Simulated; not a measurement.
SCF log, YbAs

YbAs is taken as an experimental structure (space group Fm-3m), 2 atoms in the cell. Source: COD entry 9008770, which need not be the ambient phase.

These are results of a development build ahead of 0.2.0, DFT, PBE, PAW, plane waves, scalar-relativistic, not measurements.

Input:

```yaml
crystal:
  lattice:
    - [0.0, 2.849, 2.849]
    - [2.849, 0.0, 2.849]
    - [2.849, 2.849, 0.0]
  atoms:
    - { symbol: Yb, position: [0.0, 0.0, 0.0] }
    - { symbol: As, position: [0.5, 0.5, 0.5] }
hamiltonian:
  xc: pbe
  pseudopotentials: { kind: paw }
basis:
  ecutwfc: 420
kpoints:
  mp_grid: { grid: [7, 7, 7] }
scf:
  occupations: { method: gaussian, width: 0.05 }
  lower_state_search: "off"
  max_iter: 12
output:
  forces: true
  stress: true
```

Launched as:
```sh
dft run input.yaml --threads 2 --pin off --max-ram 5120MiB --backend cpu --events-out ev --progress --plain --runs-dir out
```

What the program printed (shortened):

```
Pseudopotentials: kind: paw
Pseudopotential: Yb, paw, valence charge 24, recommended cutoff 420 eV (normal), Yb.paw
Pseudopotential: As, paw, valence charge 15, recommended cutoff 420 eV (normal), As.paw
Functional definition: PBE
Crystal: 2 atoms, lattice volume = 46.250 Å³
Basis set: ecut = 420 eV, 893 PW (Γ), exchange–correlation on 54×54×54 points (8 copies of the dense FFT grid, shifted against one another)
Bands: 24, of which v1, the nominal top of the filled ones, is band 20 counted from 1 (19 counted from 0)
Symmetry: 48 space group operations
Space group: Fm-3m (ITA 225), of the structure as read, at distance tolerance 3.6e-5 Å
k-points: 20 of 343
Non-local potential: Yb, projectors of the file, l = 0: 3, l = 1: 2, l = 2: 2, l = 3: 3
Non-local potential: As, projectors of the file, l = 0: 2, l = 1: 2, l = 2: 3, l = 3: 1
Initial density: superposition of atomic densities (neutral atoms: chi_scale 0, normalization atom), corrected by the library's trained network
Initial wavefunctions: pseudopotential atomic-orbital guess
Functional: x = pbe(κ = 0.804, μ = 0.2195149727645171), c = pbe(β = 0.06672455060314922)
SCF iter   1: F=—  HF=-18653.410392 eV  |F-HF|=—  |Δ(HF+E_count)|=         —  Δρ=7.97e-3  dr2=2.80e-2  ethr=1.77e-3  ⟨swp⟩=5.3  Hψ=2034  notcnv=0
preconditioner: auto → Kerker (q_TF=auto, 2.652 Å⁻¹)  [metal: Δε(μ)=0.054 eV  Ē_g=10.941 eV  σ=0.050 eV  W_gap=0.49  n_scr=14 (ndim 8)  ℏωp=28.4 eV  f_vac=0.000  D(μ)=1.12/eV (n_scr^D=8)]
SCF iter   2: F=—  HF=-18653.406081 eV  |F-HF|=—  |Δ(HF+E_count)|=   4.31e-3  Δρ=4.39e-3  dr2=9.00e-3  ethr=7.17e-5  ⟨swp⟩=2.0  Hψ=1040  notcnv=0
SCF iter   3: F=—  HF=-18653.405130 eV  |F-HF|=—  |Δ(HF+E_count)|=   9.52e-4  Δρ=5.61e-4  dr2=1.02e-4  ethr=2.31e-5  ⟨swp⟩=1.6  Hψ=525  notcnv=0
SCF iter   4: F=—  HF=-18653.405098 eV  |F-HF|=—  |Δ(HF+E_count)|=   3.15e-5  Δρ=2.49e-4  dr2=2.58e-5  ethr=2.61e-7  ⟨swp⟩=2.0  Hψ=814  notcnv=0
SCF iter   5: F=—  HF=-18653.405086 eV  |F-HF|=—  |Δ(HF+E_count)|=   1.21e-5  Δρ=3.09e-4  dr2=4.94e-5  ethr=6.61e-8  ⟨swp⟩=3.1  Hψ=1101  notcnv=0
SCF iter   6: F=—  HF=-18653.405074 eV  |F-HF|=—  |Δ(HF+E_count)|=   1.20e-5  Δρ=9.03e-5  dr2=3.16e-6  ethr=6.61e-8  ⟨swp⟩=2.3  Hψ=779  notcnv=0
SCF iter   7: F=—  HF=-18653.405071 eV  |F-HF|=—  |Δ(HF+E_count)|=   2.98e-6  Δρ=1.70e-5  dr2=1.53e-7  ethr=8.11e-9  ⟨swp⟩=2.0  Hψ=821  notcnv=0
SCF iter   8: F=-18653.405070 eV  HF=-18653.405070 eV  |F-HF|=5.68e-8  |Δ(HF+E_count)|=   5.47e-7  Δρ=1.22e-5  dr2=5.67e-8  ethr=2.56e-10  ⟨swp⟩=5.7  Hψ=2145  notcnv=0
SCF 1 converged in 8 iterations: F = -18653.405070 eV  dr2 = 5.67e-8
  greatest PAW one-centre occupation: 0.999 electrons in one spin orbital (limit 2), on the As atom at site 1 (counted from 0), in its partial waves of l = 2
SCF converged after 8 iterations
Free energy (F): -18653.405070 eV
Harris-Foulkes:  -18653.405070 eV  (|F-HF|=5.68e-8)
Internal energy: -18653.403471 eV  (E = F + TS)
E sigma→0 (E₀):  -18653.404270 eV
Entropy (-TS):   -0.001600 eV (-0.800 meV/atom)
Fermi energy:    12.372905 eV
--- Per-component energies (eV) ---
  E_band       = -133.728556
  E_kinetic    = 468.473958
  E_local      = -7308.236500  (includes V_loc(G=0)·N_el)
  E_nonlocal   = -140.821750
  E_hartree    = 3384.788091
  E_xc         = -248.125684
  E_vxc        = -290.033319  (∫ρ·V_xc dr)
  E_paw        = -9177.645556  (= ΣΔE_a)
  E_vpaw       = 367.323322  (= ΣTr[D̂ρ^β])
  E_aug_tail   = 0.000011  (compensation charges beyond the density's cutoff)
  E_ewald      = -5631.836041
  E_smearing   = -0.001600  (= −TS)
  E_closure    = -0.000000  (closes the sum)
  Σ components = -18653.405070   (vs F -18653.405070, Δ=0.00e0)
--- Forces (eV/Å), atoms counted from 1 ---
  atom   1  Yb     0.00000000    -0.00000000     0.00000000
  atom   2  As     0.00000000    -0.00000000    -0.00000000
  max |Σ_I F_I| component: 3.81e-30 eV/Å
--- Stress (GPa, compression-positive) ---
        3.611294       0.000000      -0.000000
       -0.000000       3.611294       0.000000
       -0.000000       0.000000       3.611294
  P = ⅓ Tr σ = 3.6113 GPa (36.113 kbar)
```

Spin–orbit coupling is left out, so orbital moments of the f shell are missing. A semilocal functional without U tends to delocalise d and f electrons. Spin is off, though the compound may be magnetic.

The run took 0.79 s on 2 threads of Arm Neoverse V2, on a shared host, peak memory 0.32 GiB.
